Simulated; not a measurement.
# BP: Tl on a B site

Level of theory: DFT PBE, scalar-relativistic, plane waves, PAW. (420 eV cutoff, 2×2×2 k-mesh, Gaussian smearing of 0.01 eV, collinear spin in charge +1, -1 alone)

Host crystal, relaxed:

```yaml
crystal:
  lattice:
    - [0.00000, 2.27410, 2.27410]
    - [2.27410, 0.00000, 2.27410]
    - [2.27410, 2.27410, 0.00000]
  atoms:
    - { symbol: B, position: [0.00000, 0.00000, 0.00000] }
    - { symbol: P, position: [0.25000, 0.25000, 0.25000] }
```

Supercell of 32 atoms, rows in host cell vectors: 1 -3 1; -3 1 1; 1 1 -3. Atoms relax at the host's cell, keeping the symmetry that the supercell leaves at the site. The cell is small, so energies carry finite-size errors of tenths of an eV. The host's Kohn–Sham gap is 1.25 eV. Atoms are taken from and returned to the elements' standard states. Charged cells are corrected for image charges with the computed static dielectric tensor (mean 9.3) and aligned with the host's potential at far atoms (alignment terms reach 1.24 eV; the program doubts the alignment in some charges, where it is up to 1.24 eV). No band-filling term is added, and the Fermi level counts from the host's valence band top.

Spin-orbit coupling is left out, which matters for the bands and energies of heavy elements.

Defect: Tl on a B site set at (0.000, 0.000, 0.000) of the host cell. Before relaxation its nearest neighbours are 4 P at 1.97 Å.

| charge | E_f at the valence band top (eV) | over the neutral state (eV) | moment (μB) | largest move (Å) | atoms near the site |
| --- | --- | --- | --- | --- | --- |
| +1 | 6.03 | 0.14 | 0.25 | 0.39 | 4 P at 2.36 Å |
| 0 | 5.89 | 0.00 | 0.00 | 0.38 | 4 P at 2.35 Å |
| -1 | 7.07 | 1.18 | 0.25 | 0.39 | 4 P at 2.36 Å |

Among the charges computed the stable one is 0 at the valence band top, changing to -1 at 1.18 eV. In charge +1 the extra carrier would gain by moving to a band edge of the host, so it isn't bound in the gap. In charge +1, -1 the cell has partly filled bands: a level of the defect may be part filled, the carrier may sit in the host's bands, or levels may cross between the k points, so transitions that involve it are doubtful. Without the alignment that the program doubts, the level (+1/0) would lie at 0.79 eV, inside the gap, so these runs don't decide whether the defect changes charge there. Without the alignment that the program doubts, the level (0/-1) would lie at 2.42 eV, outside the gap, so these runs don't decide whether the defect changes charge there. Fractional moments come from partly filled bands of the small cell.

Run times: 7 of the runs behind this (inputs of 2 to 32 atoms) took 0.82 to 20 s of wall time each (median 9.3 s), on 1 to 8 threads of Arm Neoverse V1 (where recorded). Among them: PBE single point, 3 s on 4 threads; PBE relaxation (3 runs), 16 to 20 s each on 4 threads. Launch command of the longest: `dft run input.yaml --threads 4 --pin off --max-ram 8192MiB --backend cpu --events-out ev --progress --plain --runs-dir out`. Each time covers all that its run computed. Some machines were shared, so the times are rough. The program was a development build.
